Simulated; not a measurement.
# TiO2 with fluorine replacing O: what each run costs

TiO2 with fluorine replacing O, cell charge +1. Cell: 48 atoms, space group Cm, a = 7.613 Å, b = 7.613 Å, c = 15.579 Å, α = 124.69°, β = 124.69°, γ = 59.31°.

All runs are DFT with the program on 4 threads of Arm Neoverse V1 (aarch64; 8 cores open to the job, memory cap 8.0 GiB, no GPU), a shared host.

Question: Rank the runs by wall time, shortest first.
A. single point at relaxed positions, r2SCAN, 500 eV, 3×3×2 k-points, smearing 0.01 eV
B. single point, PBE, 420 eV, 3×3×2 k-points, smearing 0.01 eV
C. relaxation of the ions, PBE, 420 eV, 3×3×2 k-points, smearing 0.01 eV

Answer: B (98 s, 3.1 GiB), A (2.8 min, 4.9 GiB), C (8.2 min, 3.5 GiB).
